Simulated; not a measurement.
The system is BaZnAsF.

```xyz
8
Lattice="4.2992 0.0000 0.0000 0.0000 4.2992 0.0000 0.0000 0.0000 9.6217" Properties=species:S:1:pos:R:3 pbc="T T T"
Ba    2.1496    0.0000    1.5829
Ba    0.0000    2.1496    8.0388
As    2.1496    0.0000    6.3177
As    0.0000    2.1496    3.3040
Zn    0.0000    0.0000    4.8108
Zn    2.1496    2.1496    4.8108
F     0.0000    0.0000    0.0000
F     2.1496    2.1496    0.0000
```

The cell is a database's computed one.

* Program: an electronic-structure code
* Task: relaxation of cell and atoms
* Functional: PBEsol
* Dispersion: D3(BJ)-ATM
* Potentials or basis: built-in PAW
* Cutoff: 420 eV (not typed: the program's choice for these potentials)
* k mesh: 6 × 6 × 3
* Occupations: fermi-dirac, width 0.05 eV
* Spin: no spin polarisation

At the start: volume 22.23 Å³/atom.

Question: How do energy, volume and symmetry change on relaxing?

Answer: It ends after 9 steps and the volume is 19.94 Å³/atom (-10.3 %); space group P4/nmm (No. 129, to 0.05 Å).

Step by step:
```
step  energy change (eV)  largest force (eV/Å)  volume (Å³)
   1              0.0000                0.2771       177.84
   2             -0.2844                0.4299       153.59
   3             -0.3550                0.0914       161.35
   4             -0.3591                0.0655       160.22
   5             -0.3600                0.0274       159.93
   6             -0.3602                0.0092       159.86
   7             -0.3489                0.0094       159.86
   8             -0.3495                0.0002       159.51
   9             -0.3491                0.0001       159.51
```

Final structure:
```
Ba As Zn F
1.0
     4.15164    0.00000    0.00000
     0.00000    4.15164    0.00000
     0.00000    0.00000    9.25432
Ba As Zn F
2 2 2 2
Cartesian
  2.0758 0.0000 1.5380
  0.0000 2.0758 7.7163
  2.0758 0.0000 6.1054
  0.0000 2.0758 3.1489
  0.0000 0.0000 4.6272
  2.0758 2.0758 4.6272
  0.0000 0.0000 0.0000
  2.0758 2.0758 0.0000
```

Caveat: the plane-wave basis is chosen anew once the cell has moved, so the energies of steps on either side of that aren't comparable; the PAW data sets come from PBE, with cores solved anew for the run's functional, which leaves a small shift of forces and pressure.

Cost: the run behind this (8 atoms in its input) needed 42 s (wall time) on 4 threads of Arm Neoverse V1, with a peak memory of 0.68 GiB. Command: `dft run input.yaml --threads 4 --pin off --max-ram 11264MiB --backend cpu --events-out ev --progress --plain --runs-dir out`. The host was shared, and the program was a development build.
